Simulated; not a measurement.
Trial structures of CdS: starts and ends

Theory: DFT PBE, scalar-relativistic, plane waves, PAW. Settings: cutoff 420 eV, Γ-centred meshes spaced at most about 0.3 Å⁻¹, and about 0.25 Å⁻¹ or finer for metals (2π included), Gaussian smearing. No spin polarisation in the final relaxations.

Each guess was relaxed in cell and atoms at zero pressure, within the symmetry of its start. Temperature and zero-point effects are left out. Coordination counts S atoms around Cd (those within 1.25 times the shortest such distance or 1.15 times the sum of covalent radii, 1.27 where that leaves under three).

```
guess                   made from  start group  V start (Å³/atom)            end group  V end (Å³/atom)  coordination at the end  gap on mesh (eV)  E over the lowest end (meV/atom)
    1                 random cell         Pmmm               24.8                 Pmmm             36.8                     Cd 2                 0                               860
    2  a cell as deposited in COD       P6_3mc               25.0    P6_3mc (wurtzite)             26.0                     Cd 4              1.11                                 0
    3                     WN type        P-6m2               19.3                    ?                ?                        ?                 ?                                 ?
    4  a cell as deposited in COD        F-43m               24.6  F-43m (zinc blende)             26.0                     Cd 4              1.04                                 1
    5    a Materials Project cell        Fm-3m               20.9    Fm-3m (rock salt)             20.7                     Cd 6              0.26                               136
```

Guess 3 as it starts:

```cif
data_structure
_symmetry_space_group_name_H-M 'P-6m2'
_symmetry_Int_Tables_number 187
_cell_length_a 3.5686
_cell_length_b 3.5686
_cell_length_c 3.4945
_cell_angle_alpha 90.000
_cell_angle_beta 90.000
_cell_angle_gamma 120.000
_cell_volume 38.54
loop_
_atom_site_label
_atom_site_type_symbol
_atom_site_symmetry_multiplicity
_atom_site_Wyckoff_symbol
_atom_site_fract_x
_atom_site_fract_y
_atom_site_fract_z
_atom_site_occupancy
Cd1 Cd 1 b 0.00000 0.00000 0.50000 1
S1 S 1 e 0.66667 0.33333 0.00000 1
```

Question: Fill in the missing row: what does this guess relax into, and where does it rank?

Answer: It ends in the tungsten carbide type, space group P-6m2 (No. 187), with a = 3.788 Å, c = 3.445 Å, 21.4 Å³/atom and no gap. It lies 0.33 eV/atom over the lowest end, above guess 5 and below guess 1. Counting S atoms around Cd, this end has Cd 6 and the lowest (guess 2) has Cd 4.

```cif
data_structure
_symmetry_space_group_name_H-M 'P-6m2'
_symmetry_Int_Tables_number 187
_cell_length_a 3.7885
_cell_length_b 3.7885
_cell_length_c 3.4454
_cell_angle_alpha 90.000
_cell_angle_beta 90.000
_cell_angle_gamma 120.000
_cell_volume 42.83
loop_
_atom_site_label
_atom_site_type_symbol
_atom_site_symmetry_multiplicity
_atom_site_Wyckoff_symbol
_atom_site_fract_x
_atom_site_fract_y
_atom_site_fract_z
_atom_site_occupancy
Cd1 Cd 1 b 0.00000 0.00000 0.50000 1
S1 S 1 e 0.66667 0.33333 0.00000 1
```

The zero of energy is the elements' standard structures at the same level; no fitted shifts are applied.

Question: Is the lowest end bound against the elements?

Answer: Yes: its formation energy is −0.660 eV/atom. A negative formation energy is needed for stability but isn't enough: competing phases decide.

The k mesh leaves some 4 meV/atom of noise in the energy of each metallic cell. Weakly bound directions are ill-defined at this level, which has no dispersion term (Pmmm), and this can change margins and order among such cells. Kohn–Sham gaps at this level usually fall short of measured ones. The zero gap of P-6m2 may come from the functional, which often closes small gaps. The reference form of S is held partly by dispersion forces, which this level lacks. With atoms moved at random, F-43m came back. Other cells relaxed within their symmetry can be saddle points. Some structure types and database cells were kept out of the candidates from the start, so a known form may be missing.

The two tetrahedral forms, wurtzite and zinc blende, are practically degenerate because they share the same nearest-neighbour bonding and differ only in how the layers stack. The 1 meV/atom between them is too small to settle a preference, though wurtzite is indeed the usual form of CdS. Fourfold coordination suits the partly covalent Cd–S bond, built from cadmium s and p and sulfur p states. Rock salt gives up some of this directional bonding for denser packing, in keeping with its known role as the high-pressure phase.

The tungsten carbide type is also sixfold coordinated, but its prisms stack like ions directly above one another at 3.445 Å. The added repulsion probably explains its higher energy, as the filled cadmium d shell offers little metal–metal bonding in return. Since it is also less dense than rock salt, moderate compression should not favour it. The open Pmmm cell lies so high that it is unbound against the elements, so it is best read as an artefact of its imposed symmetry.

Timing: 5 of the runs behind this (PBE cell relaxation; inputs of 2 to 4 atoms) took 38 s to 18 min of wall time each (median 3.5 min), on one thread of Intel Xeon at 2.5 GHz (Skylake/Cascade Lake). Launch command: `dft run input.yaml --threads 1 --pin off --max-ram 2560MiB --backend cpu --events-out ev --progress --plain --runs-dir out`. The hosts were shared with other jobs. The program was a development build.
